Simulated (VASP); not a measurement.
Input of a VASP 6.6.1 run:

The input INCAR:

```
ALGO = Fast
EDIFF = 1E-7
ENCUT = 520
ISIF = 2
ISMEAR = 0
ISPIN = 2
LASPH = True
LCHARG = False
LDAU = True
LDAUJ = 0.7 0
LDAUL = 2 -1
LDAUPRINT = 1
LDAUTYPE = 1
LDAUU = 7 0
LMAXMIX = 4
LORBIT = 11
LREAL = False
LWAVE = False
MAGMOM = 4 -4 0 0
NBANDS = 30
NELM = 150
PREC = Accurate
SIGMA = 0.05
```

KPOINTS

```
k-points
0
Gamma
  6 6 3
```

File POSCAR:

```
CrTe
1.0
    3.9810005400      0.0000000000      0.0000000000
   -1.9905002700      3.4476476000      0.0000000000
    0.0000000000      0.0000000000      6.2109989000
Cr Te
2 2
Direct
    0.0000000000      0.0000000000      0.0000000000
    0.0000000000      0.0000000000      0.5000000000
    0.3333333333      0.6666666667      0.2500000000
    0.6666666667      0.3333333333      0.7500000000
```

Potentials or basis: VASP PAW LDA potentials, release 64 (Cr_pv, Te).

Command:

```console
$ cat potpaw_LDA.64/Cr_pv/POTCAR potpaw_LDA.64/Te/POTCAR > POTCAR
$ mpirun -np 1 vasp_std > vasp.out
```

(1) What does it give for the site moments?

(2) What does it give for the net moment?

Results:

(1) Cr +4.02, -4.02; Te +0.00 μB.

(2) 0.00 μB per cell.

Caveat: the U is typed as a test and isn't derived for this compound.

Cost: the LDA+U single point behind this (4 atoms in its input) took 54 s on one MPI rank of AMD EPYC 9R45 (Zen 5). The host was shared, so the time is rough.
